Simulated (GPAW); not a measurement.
Runs of GPAW 26.7.0 on Si. Symmetry: Fd-3m, No. 227, cubic system. Conventional cell: a = 5.444 Å, b = 5.444 Å, c = 5.444 Å, α = 90.00°, β = 90.00°, γ = 90.00°. Si (site symmetry -43m) is surrounded by 4 Si at 2.36 Å. 

```csv
task,level,potentials or basis,cell,k mesh,cutoff (eV),maxiter,ranks,mesh quality,gap on the mesh (eV),pressure (GPa)
single point,HSE06,"GPAW PAW data sets (gpaw-data 1.2.1), pw",as given,6 × 6 × 6,450,60,8,not flagged,(a),-
single point,PBEsol,"PAW data sets generated in the run's folder for this functional, pw","atoms moved at random, drawn with an rms of 0.05 Å",8 × 8 × 8,600,150,-,not flagged,0.11,-0.1
single point,PBEsol,"PAW data sets generated in the run's folder for this functional, pw",as given,8 × 8 × 8,600,150,-,not flagged,0.52,-0.3
single point,PBE0-1/3,"GPAW PAW data sets (gpaw-data 1.2.1), pw",as given,4 × 4 × 4,450,60,-,coarse,2.47,-
```

Alike in all rows: no spin polarisation; smearing fermi-dirac 0.05 eV.

Question: Estimate the missing entries.

Answer: (a) 1.33.

Caveats: some runs use coarse meshes; the PAW data sets were made with another functional, which shifts forces and pressure a little (some runs); exact exchange converges slowly with the k mesh, and this mesh is small (some runs).

A k mesh can miss the band edges.

Wall time of the runs with 2 atoms in the input: PBEsol single point (2 runs), 9.4 to 64 s each on one thread of Arm Neoverse V2; HSE06 single point, 3.7 min on 8 MPI ranks of Intel Xeon Platinum 8259CL (Skylake/Cascade Lake); PBE0-1/3 single point, 4.7 min on one thread of AMD EPYC 7B13 (Zen 3). This isn't a like-for-like benchmark. The hosts were shared, so the times are rough.
